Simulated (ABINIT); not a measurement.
Input of an ABINIT 10.8.3 (patched build) run:

run.abi

```
# Datasets: one volume each
ndtset 7
scalecart1 3*0.9795861087
scalecart2 3*0.9864848297
scalecart3 3*0.9932883884
scalecart4 3*1.0000000000
scalecart5 3*1.0066227096
scalecart6 3*1.0131594038
scalecart7 3*1.0196128224

# Pseudopotentials
pp_dirpath "./"
pseudos "Hg.GGA_PBE-JTH.xml, S.GGA_PBE-JTH.xml"

# Structure
acell 3*1.0
rprim
     7.8329147866     0.0000000000     0.0000000000
    -3.9164573933     6.7835031909     0.0000000000
     0.0000000000     0.0000000000    17.9448392794
ntypat 2
znucl 80 16
natom 6
typat 1 1 1 2 2 2
xred
     0.2802000000     0.2802000000     0.0000000000
     0.0000000000     0.7198000000     0.3333333333
     0.7198000000     0.0000000000     0.6666666667
     0.5111000000     0.5111000000     0.5000000000
     0.0000000000     0.4889000000     0.8333333333
     0.4889000000     0.0000000000     0.1666666667

# Plane-wave basis
ecut 20.0
pawecutdg 40.0
pawxcdev 0

# k points
kptopt 1
ngkpt 8 8 3
nshiftk 1
shiftk 0.0 0.0 0.0

# Exchange and correlation
ixc 11

# Bands and occupations
nband 33
occopt 3
tsmear 0.05 eV

# SCF cycle
nstep 100
tolvrs 1.0e-9

# Output
iomode 3
prtwf 0
prtden 0
prteig 0
prtebands 0
enunit 1
```

Potentials or basis: JTH PAW PBE v2.0.

Command:

```sh
$ mpirun --bind-to none -np 4 abinit run.abi > log 2>&1
```

Question: Estimate the bulk modulus at fixed shape and positions.

Answer: 55 GPa (rough).

Question: What does it give for the equilibrium volume?

Answer: 25.27 Å³/atom (rough: see the caveat).

Energy against volume, from the lowest point:
| volume (Å³/atom) | energy (meV/atom) |
| --- | --- |
| 22.136 | 86.24 |
| 22.607 | 59.45 |
| 23.078 | 38.45 |
| 23.549 | 22.48 |
| 24.020 | 11.05 |
| 24.491 | 3.71 |
| 24.962 | 0.00 |

Caveat: pressures at fixed basis lie under the slope of the energies; the minimum lies near or beyond the end of the volumes run; the cell was scaled at fixed shape and fractional positions, which overstates the stiffness of a crystal with free parameters, most of all of layers and chains. The run has no spin-orbit coupling, so splittings on Hg are missing.

The PBE equation of state behind this (6 atoms in its input) took 9.9 min of wall time on 4 MPI ranks of Arm Neoverse V1. The host was shared, so the time is rough.
